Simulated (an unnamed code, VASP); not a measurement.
**TiPt in VASP and in the unnamed code**

Contents of INCAR:

```
SYSTEM = TiPt
PREC = Accurate ; ENCUT = 520
EDIFF = 1E-7 ; ISMEAR = 0
SIGMA = 0.1 ; LREAL = .False.
LASPH = .True. ; NELM = 100
ALGO = Normal ; ISIF = 2
LWAVE = .False. ; LCHARG = .True.
GGA = PE ; LELF = .True.
LVHAR = .True. ; NBANDS = 18
```

Contents of KPOINTS:

```
Automatic mesh
0
Gamma
  6 6 6
  0 0 0
```

File POSCAR:

```
TiPt
1.0
    3.1896033400      0.0000000000      0.0000000000
    0.0000000000      3.1896033400      0.0000000000
    0.0000000000      0.0000000000      3.1896033400
Ti Pt
1 1
Direct
    0.5000000000      0.5000000000      0.5000000000
    0.0000000000      0.0000000000      0.0000000000
```

Input for the unnamed code:

```yaml
crystal:
  lattice:
    - [3.18960334, 0.0, 0.0]
    - [0.0, 3.18960334, 0.0]
    - [0.0, 0.0, 3.18960334]
  atoms:
    - { symbol: Ti, position: [0.5, 0.5, 0.5] }
    - { symbol: Pt, position: [0.0, 0.0, 0.0] }
basis:
  ecutwfc: 420
kpoints:
  mp_grid: { grid: [6, 6, 6] }
hamiltonian:
  xc: pbe
scf:
  occupations: { method: gaussian, width: 0.1 }
output:
  forces: true
  stress: true
  eigenvalues: true
```

Alike in both runs: task single point; functional PBE; k mesh 6 × 6 × 6; occupations gaussian, width 0.1 eV; no spin polarisation.

|  | VASP | unnamed code |
| --- | --- | --- |
| version | VASP 6.6.1 | unnamed code |
| potentials or method | VASP PAW PBE potentials, release 64 (Ti_sv, Pt) | scalar-relativistic, plane waves, PAW |
| plane-wave cutoff (eV) | 520 | 420 |
| valence electrons in the cell | 22 | 30 |

The unnamed code gave:

```
gap on the k mesh at the Fermi level (eV) : none
pressure (GPa)                            : -2.2
```

**Question.** Estimate VASP's values.

**Answer.** gap on the k mesh at the Fermi level (eV): none; pressure (GPa): -2.4.

A gap of «none» marks a metal or a gap that the smearing closes. With one functional, cell and mesh, what is left measures potentials, basis and numerics. The two sets of potentials don't hold the same shells in valence.

The runs have no spin-orbit coupling, so splittings on Pt are missing.

How long it took:

- unnamed code: 2.5 s of wall time on 1 thread (processor not recorded), started by `dft run input.yaml --threads 1 --pin off --max-ram 1331MiB --backend cpu --events-out ev --progress --plain --runs-dir out`.

Each run was timed once on a host shared with other jobs, which can slow it. A time includes anything else that the run computed. The unnamed code was a development build.
